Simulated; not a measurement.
# Levels of theory for NaCoO2 (P6_3/mmc)

All numbers come from an electronic-structure code. The values are computed, spin-unpolarised, and not measurements.

Structure: NaCoO2 (P6_3/mmc) from a database structure, at its r2SCAN minimum. Space group P6_3/mmc (No. 194), hexagonal; conventional cell a = 2.876 Å, c = 10.416 Å, 9.33 Å³ an atom. Around Na lie 6 O at 2.32 Å; around Co lie 6 O at 1.93 Å; around O lie 3 Co at 1.93 Å and 3 Na at 2.32 Å.

Band edges at fixed r2SCAN geometry:
```csv
level,k mesh,gap (eV),kind,edges,least direct gap (eV),rough cost
PBE,12×12×4,0.93,indirect,Γ–M (0.33) → Γ–M (0.50),1.00,19 core-seconds
r2SCAN,12×12×4,1.72,indirect,Γ–M (0.33) → Γ–M (0.52),1.81,29 core-seconds
HSE06,6×6×2,4.04,indirect,Γ–M (0.33) → Γ–M (0.50),4.18,4 core-minutes
PBE0,6×6×2,4.82,indirect,Γ–M (0.33) → Γ–M (0.50),4.96,4 core-minutes
```
PBE: smearing of 0.02 eV; the others have fixed occupations.
Wave cutoffs: 420 eV, 500 eV (r2SCAN).
Points off the special ones are mesh points or PBE's searched band edges, reused at the other levels.
Costs come from shared machines and give only the order; PBE's includes the band path. The runs had 4 threads of Arm Neoverse V1, on a shared host.

The HSE06 gap is indirect, 4.04 eV (Γ–M (0.33 of the way from Γ) to Γ–M (0.50 of the way from Γ)), below the direct gap of 4.18 eV at Γ–M (0.50 of the way from Γ).

r2SCAN covers 25 % of the step from PBE to HSE06, while HSE06 needs about 8 times r2SCAN's rough cost (on a coarser mesh). All these functionals give a gap of the same kind, indirect.
